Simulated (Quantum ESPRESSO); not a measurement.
# TiSi (Cmmm) in Quantum ESPRESSO: further runs, part 2 of 2

Quantum ESPRESSO 7.5. The steps go on from the part before.

## Step 4: Phonons, LDA

pw.in reads:

```
&CONTROL
  calculation = 'scf'
  prefix = 'pwscf'
  outdir = './tmp'
  pseudo_dir = './pseudo'
  tprnfor = .true.
  tstress = .true.
  disk_io = 'low'
/
&SYSTEM
  ibrav = 0
  celldm(1) = 8
  nat = 2
  ntyp = 2
  ecutwfc = 45
  ecutrho = 360
  nbnd = 14
  occupations = 'smearing'
  smearing = 'mp'
  degauss = 0.01999163
/
&ELECTRONS
  conv_thr = 4d-10
  electron_maxstep = 120
  mixing_beta = 0.5
/
ATOMIC_SPECIES
Ti    47.8670 ti_lda_v1.4.uspp.F.UPF
Si    28.0850 si_lda_v1.uspp.F.UPF
CELL_PARAMETERS alat
  0.4290098766963  -0.5002161743668   0.0000000000000
  0.4290098766963   0.5002161743668   0.0000000000000
  0.0000000000000   0.0000000000000   0.8985491820190
ATOMIC_POSITIONS crystal
Ti     0.5000000000    0.5000000000    0.0000000000
Si     0.0000000000    0.0000000000    0.5000000000
K_POINTS automatic
10 10 7 0 0 0
```

relax.in reads:

```
&CONTROL
  calculation = 'vc-relax'
  prefix = 'pwscf'
  outdir = './tmp'
  pseudo_dir = './pseudo'
  tprnfor = .true.
  tstress = .true.
  disk_io = 'low'
  nstep = 40
  forc_conv_thr = 0.0001
  etot_conv_thr = 1d-06
/
&SYSTEM
  ibrav = 0
  celldm(1) = 8
  nat = 2
  ntyp = 2
  ecutwfc = 45
  ecutrho = 360
  nbnd = 14
  occupations = 'smearing'
  smearing = 'mp'
  degauss = 0.01999163
/
&ELECTRONS
  conv_thr = 4d-10
  electron_maxstep = 120
  mixing_beta = 0.5
/
&IONS
  ion_dynamics = 'bfgs'
/
&CELL
  cell_dynamics = 'bfgs'
  press = 0
  press_conv_thr = 0.2
/
ATOMIC_SPECIES
Ti    47.8670 ti_lda_v1.4.uspp.F.UPF
Si    28.0850 si_lda_v1.uspp.F.UPF
CELL_PARAMETERS alat
  0.4290098766963  -0.5002161743668   0.0000000000000
  0.4290098766963   0.5002161743668   0.0000000000000
  0.0000000000000   0.0000000000000   0.8985491820190
ATOMIC_POSITIONS crystal
Ti     0.5000000000    0.5000000000    0.0000000000
Si     0.0000000000    0.0000000000    0.5000000000
K_POINTS automatic
10 10 7 0 0 0
```

scf2.in reads:

```
&CONTROL
  calculation = 'scf'
  prefix = 'pwscf'
  outdir = './tmp'
  pseudo_dir = './pseudo'
  tprnfor = .true.
  tstress = .true.
  disk_io = 'low'
/
&SYSTEM
  ibrav = 0
  celldm(1) = 8
  nat = 2
  ntyp = 2
  ecutwfc = 45
  ecutrho = 360
  nbnd = 14
  occupations = 'smearing'
  smearing = 'mp'
  degauss = 0.01999163
/
&ELECTRONS
  conv_thr = 1d-13
  electron_maxstep = 120
  mixing_beta = 0.5
  startingpot = 'file'
  startingwfc = 'file'
/
ATOMIC_SPECIES
Ti    47.8670 ti_lda_v1.4.uspp.F.UPF
Si    28.0850 si_lda_v1.uspp.F.UPF
CELL_PARAMETERS alat
  0.4205314967084  -0.4828381486827   0.0000000000000
  0.4205314967084   0.4828381486827   0.0000000000000
  0.0000000000000   0.0000000000000   0.8926630320709
ATOMIC_POSITIONS crystal
Ti     0.5000000000    0.5000000000    0.0000000000
Si     0.0000000000    0.0000000000    0.5000000000
K_POINTS automatic
10 10 7 0 0 0
```

ph.in reads:

```
phonons of TiSi
&INPUTPH
  prefix = 'pwscf'
  outdir = './tmp'
  tr2_ph = 1d-18
  fildyn = 'dyn'
  niter_ph = 90
  alpha_mix(1) = 0.4
/
0.0000000000 0.0000000000 0.0000000000
```

dynmat.in reads:

```
&INPUT
  fildyn = 'dyn'
  asr = 'crystal'
  filout = 'dynmat.disp'
  fileig = 'dynmat.eig'
/
```

Potentials or basis: GBRV 1.5 LDA.

Launch:

```sh
$ OMP_NUM_THREADS=1 pw.x -in pw.in > pw.out
$ OMP_NUM_THREADS=1 pw.x -in relax.in > relax.out
$ OMP_NUM_THREADS=1 pw.x -in scf2.in > scf2.out
$ OMP_NUM_THREADS=1 ph.x -in ph.in > ph.out
$ OMP_NUM_THREADS=1 dynmat.x -in dynmat.in > dynmat.out
```

pw.out:

```text
This program is part of the open-source Quantum ESPRESSO suite
     for quantum simulation of materials; please cite
[... 9 lines left out ...]
     --------------------
     sticks:   dense  smooth     PW     G-vecs:    dense   smooth      PW
     Sum         781     399    133                22771     8065    1541

     Using Slab Decomposition

     bravais-lattice index     =            0
     lattice parameter (alat)  =       8.0000  a.u.
     unit-cell volume          =     197.4544 (a.u.)^3
     number of atoms/cell      =            2
     number of atomic types    =            2
     number of electrons       =        16.00
     number of Kohn-Sham states=           14
     kinetic-energy cutoff     =      45.0000  Ry
     charge density cutoff     =     360.0000  Ry
     scf convergence threshold =      4.0E-10
     mixing beta               =       0.5000
     number of iterations used =            8  plain     mixing
     Exchange-correlation= SLA  PZ   NOGX NOGC
                           (   1   1   0   0   0   0   0)

     celldm(1)=   8.000000  celldm(2)=   0.000000  celldm(3)=   0.000000
     celldm(4)=   0.000000  celldm(5)=   0.000000  celldm(6)=   0.000000

     crystal axes: (cart. coord. in units of alat)
               a(1) = (   0.429010  -0.500216   0.000000 )
               a(2) = (   0.429010   0.500216   0.000000 )
               a(3) = (   0.000000   0.000000   0.898549 )

     reciprocal axes: (cart. coord. in units 2 pi/alat)
               b(1) = (  1.165474 -0.999568  0.000000 )
               b(2) = (  1.165474  0.999568 -0.000000 )
               b(3) = ( -0.000000  0.000000  1.112905 )

     PseudoPot. # 1 for Ti read from file:
     ti_lda_v1.4.uspp.F.UPF
     Pseudo is Ultrasoft + core correction, Zval = 12.0
     Generated by new atomic code, or converted to UPF format
     Using radial grid of  851 points,  6 beta functions with:
                l(1) =   0
                l(2) =   0
                l(3) =   1
                l(4) =   1
                l(5) =   2
                l(6) =   2
     Q(r) pseudized with  6 coefficients,  rinner =    1.000   1.000   1.000
                                                       1.000   1.000

     PseudoPot. # 2 for Si read from file:
     si_lda_v1.uspp.F.UPF
     Pseudo is Ultrasoft + core correction, Zval =  4.0
     Generated by new atomic code, or converted to UPF format
     Using radial grid of  899 points,  6 beta functions with:
                l(1) =   0
                l(2) =   0
                l(3) =   1
                l(4) =   1
                l(5) =   2
                l(6) =   2
     Q(r) pseudized with  8 coefficients,  rinner =    0.900   0.900   0.900
                                                       0.900   0.900

     atomic species   valence    mass     pseudopotential
     Ti               12.00    47.86700     Ti( 1.00)
     Si                4.00    28.08500     Si( 1.00)

      8 Sym. Ops., with inversion, found

   Cartesian axes

     site n.     atom                  positions (alat units)
         1        Ti     tau(   1) = (   0.4290099   0.0000000   0.0000000  )
         2        Si     tau(   2) = (   0.0000000   0.0000000   0.4492746  )

     number of k points=   124  Methfessel-Paxton smearing, width (Ry)=  0.0200

     Number of k-points >= 100: set verbosity='high' to print them.

     Dense  grid:    22771 G-vectors     FFT dimensions: (  32,  32,  45)

     Smooth grid:     8065 G-vectors     FFT dimensions: (  24,  24,  32)

     Check: negative core charge=   -0.000009

     Initial potential from superposition of free atoms

     starting charge      14.9994, renormalised to      16.0000

     negative rho (up, down):  8.108E-04 0.000E+00
     Starting wfcs are   14 randomized atomic wfcs

     Self-consistent Calculation

     iteration #  1     ecut=    45.00 Ry     beta= 0.50
     Davidson diagonalization with overlap
     ethr =  1.00E-02,  avg # of iterations =  3.8

     negative rho (up, down):  8.027E-04 0.000E+00

     total energy              =    -128.84673523 Ry
     estimated scf accuracy    <       0.33185969 Ry

     iteration #  2     ecut=    45.00 Ry     beta= 0.50
     Davidson diagonalization with overlap
     ethr =  2.07E-03,  avg # of iterations =  2.4

     negative rho (up, down):  6.728E-04 0.000E+00

     total energy              =    -128.89028726 Ry
     estimated scf accuracy    <       0.34008890 Ry

     iteration #  3     ecut=    45.00 Ry     beta= 0.50
     Davidson diagonalization with overlap
     ethr =  2.07E-03,  avg # of iterations =  1.5

     negative rho (up, down):  6.083E-04 0.000E+00

     total energy              =    -128.95725491 Ry
     estimated scf accuracy    <       0.01301218 Ry

     iteration #  4     ecut=    45.00 Ry     beta= 0.50
     Davidson diagonalization with overlap
     ethr =  8.13E-05,  avg # of iterations =  2.6

     negative rho (up, down):  5.635E-04 0.000E+00

     total energy              =    -128.95957432 Ry
     estimated scf accuracy    <       0.00018753 Ry

     iteration #  5     ecut=    45.00 Ry     beta= 0.50
     Davidson diagonalization with overlap
     ethr =  1.17E-06,  avg # of iterations =  4.2

     negative rho (up, down):  5.478E-04 0.000E+00

     total energy              =    -128.95961866 Ry
     estimated scf accuracy    <       0.00001335 Ry

     iteration #  6     ecut=    45.00 Ry     beta= 0.50
     Davidson diagonalization with overlap
     ethr =  8.35E-08,  avg # of iterations =  2.2

     negative rho (up, down):  5.462E-04 0.000E+00

     total energy              =    -128.95962065 Ry
     estimated scf accuracy    <       0.00000035 Ry

     iteration #  7     ecut=    45.00 Ry     beta= 0.50
     Davidson diagonalization with overlap
     ethr =  2.16E-09,  avg # of iterations =  3.1

     negative rho (up, down):  5.460E-04 0.000E+00

     total energy              =    -128.95962083 Ry
     estimated scf accuracy    <       0.00000004 Ry

     iteration #  8     ecut=    45.00 Ry     beta= 0.50
     Davidson diagonalization with overlap
     ethr =  2.42E-10,  avg # of iterations =  2.1

     negative rho (up, down):  5.460E-04 0.000E+00

     total energy              =    -128.95962084 Ry
     estimated scf accuracy    <          6.6E-09 Ry

     iteration #  9     ecut=    45.00 Ry     beta= 0.50
     Davidson diagonalization with overlap
     ethr =  4.14E-11,  avg # of iterations =  1.7

     negative rho (up, down):  5.460E-04 0.000E+00

     End of self-consistent calculation

     Number of k-points >= 100: set verbosity='high' to print the bands.

     the Fermi energy is    13.0372 ev

!    total energy              =    -128.95962084 Ry
     estimated scf accuracy    <          1.0E-10 Ry
     smearing contrib. (-TS)   =       0.00019387 Ry
     internal energy E=F+TS    =    -128.95981472 Ry

     The total energy is F=E-TS. E is the sum of the following terms:
     one-electron contribution =     -46.55349675 Ry
     hartree contribution      =      30.01413699 Ry
     xc contribution           =     -22.34511326 Ry
     ewald contribution        =     -90.07534169 Ry

     convergence has been achieved in   9 iterations

     negative rho (up, down):  5.460E-04 0.000E+00

     Forces acting on atoms (cartesian axes, Ry/au):

     atom    1 type  1   force =     0.00000000    0.00000000    0.00000000
     atom    2 type  2   force =     0.00000000    0.00000000    0.00000000

     Total force =     0.000000     Total SCF correction =     0.000000

     Computing stress (Cartesian axis) and pressure

     negative rho (up, down):  5.460E-04 0.000E+00
          total   stress  (Ry/bohr**3)                   (kbar)     P=      -78.55
  -0.00057658   0.00000000   0.00000000          -84.82        0.00        0.00
  -0.00000000  -0.00051777   0.00000000           -0.00      -76.17        0.00
   0.00000000   0.00000000  -0.00050764            0.00        0.00      -74.68

=------------------------------------------------------------------------------=
   JOB DONE.
=------------------------------------------------------------------------------=
```

Hardware: 1 thread of Arm Neoverse V2, shared host.

What came out:

| Property | Result |
| --- | --- |
| Free energy | -1754.6300 eV |
| Relaxed volume | 13.75 Å³/atom |
| Relaxed cell | a = 2.711 Å, b = 2.711 Å, c = 3.779 Å, α = 90.00°, β = 90.00°, γ = 97.89° |
| Space group after relaxing (to 0.05 Å) | Cmmm (No. 65) |
| Pressure after relaxing | 0.0 GPa |
| Band gap on the k mesh | none (metal or under the smearing width) |
| Highest phonon frequency at Γ | 371 cm⁻¹ |

The path:
| step | energy change (eV) | largest force (eV/Å) | pressure (GPa) | volume (Å³) |
| --- | --- | --- | --- | --- |
| 1 | 0.0000 | 0.0000 | -7.86 | 29.26 |
| 2 | -0.0380 | 0.0000 | -2.49 | 28.10 |
| 3 | -0.0426 | 0.0000 | 0.24 | 27.57 |
| 4 | -0.0434 | 0.0000 | 0.26 | 27.55 |
| 5 | -0.0442 | 0.0000 | 0.19 | 27.54 |
| 6 | -0.0449 | 0.0000 | 0.09 | 27.52 |
| 7 | -0.0450 | 0.0000 | 0.00 | 27.51 |
| 8 | -0.0451 | 0.0000 | -0.01 | 27.51 |
| 9 | -0.0451 | 0.0000 | -0.01 | 27.51 |
| 10 | -0.0451 | 0.0000 | 0.00 | 27.50 |

Final structure:
```yaml
crystal:
  lattice:
    - [1.78029, -2.04406, 0.00000]
    - [1.78029, 2.04406, 0.00000]
    - [0.00000, 0.00000, 3.77902]
  atoms:
    - { symbol: Ti, position: [0.50000, 0.50000, 0.00000] }
    - { symbol: Si, position: [0.00000, 0.00000, 0.50000] }
```

Levels at points of the mesh, in eV from the Fermi level:
| k point | band 6 | band 7 | band 8 | band 9 | band 10 | band 11 |
| --- | --- | --- | --- | --- | --- | --- |
| (0.00, 0.00, 0.00) | -2.61 | -1.82 | -1.27 | 1.84 | 2.49 | 3.23 |
| (0.00, -0.50, 0.00) | -6.58 | -3.13 | -0.87 | 1.75 | 2.56 | 4.64 |
| (-0.50, -0.50, 0.00) | -3.72 | -1.57 | -1.35 | -1.04 | -0.45 | 3.06 |

Phonon frequencies in cm⁻¹ (negative: imaginary):
```
              q point             frequencies
(0.000, 0.000, 0.000)  -11 -10 -9 140 316 371
```

Optical modes at Γ, degenerate ones joined:
| cm⁻¹ | components | symmetry | active in |
| --- | --- | --- | --- |
| 139 | 1 | B3u | IR |
| 316 | 1 | B2u | IR |
| 371 | 1 | B1u | IR |

Caveat: the mesh is thin for the phonons of a metal.

## Step 5: Summary

| level | potentials or basis | smearing | form of the LDA correlation | gap on the mesh (eV) | pressure (GPa) |
| --- | --- | --- | --- | --- | --- |
| PBEsol | GBRV 1.5 PBEsol | cold 0.272 eV | - | none | 0.0 |
| PBE | GBRV 1.5 PBE | cold 0.2 eV | - | none | 0.0 |
| LDA | GBRV 1.5 LDA | methfessel-paxton 0.272 eV | PZ81 | none | 0.0 |

Alike in all rows: task phonons; no spin polarisation; cell relaxed; k mesh 10 × 10 × 7; cutoff (eV) 612.

Caveats: the mesh is thin for the phonons of a metal.

Absolute energies hang on the potentials; compare differences alone.
